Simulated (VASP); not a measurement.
Wanted: the native input for a VASP 6.6.1 run.

```
Task                               : single point
Functional                         : PBE0(alpha)
Potentials or basis                : VASP PAW PBE potentials, release 64 (Ca_sv, F)
Cutoff                             : 520 eV
k mesh                             : 4 × 4 × 5
Occupations                        : fermi-dirac, width 0.05 eV
Spin                               : no spin polarisation
Share of exact exchange            : 0.4
Grid for exact exchange (PRECFOCK) : Fast
Exchange at q = 0                  : truncated
Further INCAR settings             : ALGO = Normal; EDIFF = 1e-06
```

The system is CaF2.

```xyz
3
Lattice="3.7496 0.0000 0.0000 0.0000 3.7496 0.0000 0.0000 0.0000 3.0229" Properties=species:S:1:pos:R:3 pbc="T T T"
Ca    0.0000    0.0000    1.5114
F     1.8748    0.0000    0.0000
F     0.0000    1.8748    0.0000
```

The cell comes from a database or a generator and needn't be the stable form of this composition.

These files were run (other wordings do the same):

POSCAR

```
CaF2
1.0
    3.7495730000      0.0000000000      0.0000000000
    0.0000000000      3.7495730000      0.0000000000
    0.0000000000      0.0000000000      3.0228940000
Ca F
1 2
Direct
    0.0000000000      0.0000000000      0.5000000000
    0.5000000000      0.0000000000      0.0000000000
    0.0000000000      0.5000000000      0.0000000000
```

INCAR.step1

```
  ALGO = Normal
  EDIFF = 1E-5
  ENCUT = 520
  GGA = PE
  ISIF = 2
  ISMEAR = -1
  LASPH = True
  LCHARG = False
  LREAL = False
  LWAVE = True
  NELM = 80
  PREC = Accurate
  SIGMA = 0.05
```

INCAR.step2

```
  AEXX = 0.4
  ALGO = Normal
  EDIFF = 1E-6
  ENCUT = 520
  GGA = PE
  HFRCUT = -1
  ISIF = 2
  ISMEAR = -1
  ISTART = 1
  LASPH = True
  LCHARG = False
  LHFCALC = True
  LREAL = False
  LWAVE = False
  NELM = 80
  PREC = Accurate
  PRECFOCK = Fast
  SIGMA = 0.05
```

KPOINTS

```
k-points
0
Gamma
  4 4 5
```

Potentials or basis: VASP PAW PBE potentials, release 64 (Ca_sv, F).

Launch:

```console
$ cat potpaw_PBE.64/Ca_sv/POTCAR potpaw_PBE.64/F/POTCAR > POTCAR
$ cp INCAR.step1 INCAR
$ mpirun -np 1 vasp_std > vasp.out
$ cp INCAR.step2 INCAR
$ mpirun -np 1 vasp_std > vasp.out
```

It gave:

| Item | Value |
| --- | --- |
| Pressure | -3.0 GPa |
| Band gap on the k mesh | 10.15 eV, indirect (least direct gap 10.71 eV) |

Caveat: the PAW data sets were made with another functional, which shifts forces and pressure a little; an odd mesh through Γ misses points on the zone boundary, where band edges often lie.

Wall time 5.7 min on 1 thread of Intel(R) Xeon(R) 6975P-C (Granite Rapids), on a shared host, peak memory 0.16 GiB.
